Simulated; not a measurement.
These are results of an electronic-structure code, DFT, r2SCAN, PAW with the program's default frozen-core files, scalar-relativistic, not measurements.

Each compound is held at the geometry listed; prototypes and MP cells needn't be known phases (conventional cell, sites, settings):

LaN: Fm-3m, a = 5.30 Å, b = 5.30 Å, c = 5.30 Å, α = 90.00°, β = 90.00°, γ = 90.00°; La 4a (0.000 0.000 0.000), N 4b (0.500 0.000 0.000); MP-relaxed cell mp-256; 12×12×12 k mesh, smearing 0.05 eV, no spin
LaTe: Fm-3m, a = 6.49 Å, b = 6.49 Å, c = 6.49 Å, α = 90.00°, β = 90.00°, γ = 90.00°; La 4a (0.000 0.000 0.000), Te 4b (0.500 0.000 0.000); MP-relaxed cell mp-1560; 9×9×9 k mesh, smearing 0.05 eV, no spin
LaSb: Fm-3m, a = 6.56 Å, b = 6.56 Å, c = 6.56 Å, α = 90.00°, β = 90.00°, γ = 90.00°; La 4a (0.000 0.000 0.000), Sb 4b (0.500 0.000 0.000); MP-relaxed cell mp-1065; 9×9×9 k mesh, smearing 0.05 eV, no spin
LaBi: Fm-3m, a = 6.66 Å, b = 6.66 Å, c = 6.66 Å, α = 90.00°, β = 90.00°, γ = 90.00°; La 4b (0.500 0.000 0.000), Bi 4a (0.000 0.000 0.000); MP-relaxed cell mp-22926; 11×11×11 k mesh, smearing 0.08 eV, no spin
LaSe: Fm-3m, a = 6.10 Å, b = 6.10 Å, c = 6.10 Å, α = 90.00°, β = 90.00°, γ = 90.00°; La 4a (0.000 0.000 0.000), Se 4b (0.500 0.000 0.000); MP-relaxed cell mp-1161; 12×12×12 k mesh, smearing 0.08 eV, no spin
LaS: Fm-3m, a = 5.88 Å, b = 5.88 Å, c = 5.88 Å, α = 90.00°, β = 90.00°, γ = 90.00°; La 4a (0.000 0.000 0.000), S 4b (0.500 0.000 0.000); MP-relaxed cell mp-2350; 11×11×11 k mesh, smearing 0.05 eV, no spin
LaF3: I4/mmm, a = 3.88 Å, b = 3.88 Å, c = 6.67 Å, α = 90.00°, β = 90.00°, γ = 90.00°; La 2a (0.000 0.000 0.000), F 4d (0.000 0.500 0.250), F 2b (0.500 0.500 0.000); MP-relaxed cell mp-323; 10×10×10 k mesh, smearing 0.02 eV, no spin

Semilocal functionals give too small gaps and can close them; gaps under 0.4 eV may also close off the mesh.

No spin–orbit coupling, which matters for the heavy atoms here.

The table gives the Bader charge on La.

```csv
compound,charge,gap
LaN (Fm-3m),?,0.19 eV
LaTe (Fm-3m),+1.51 e,none
LaSb (Fm-3m),+1.62 e,none
LaBi (Fm-3m),+1.57 e,none
LaSe (Fm-3m),+1.55 e,none
LaS (Fm-3m),+1.58 e,none
LaF3 (I4/mmm),?,5.70 eV
```

Question: What belongs in the row "LaN (Fm-3m)", column "charge"?

Answer: +1.81 e.

Question: Give the missing entry: row "LaF3 (I4/mmm)", column "charge".

Answer: +2.41 e.

Time and hardware: 7 timed runs behind this (inputs of 2 to 4 atoms) took 16 to 49 s of wall time each (median 24 s), on one thread of Arm Neoverse V1 or Intel Xeon Platinum 8259CL (Skylake/Cascade Lake), where recorded. Launch command of the longest: `dft run input.yaml --threads 1 --pin off --max-ram 4096MiB --backend cpu --events-out ev --progress --plain --runs-dir out`. Some hosts were shared, and the program was a development build.
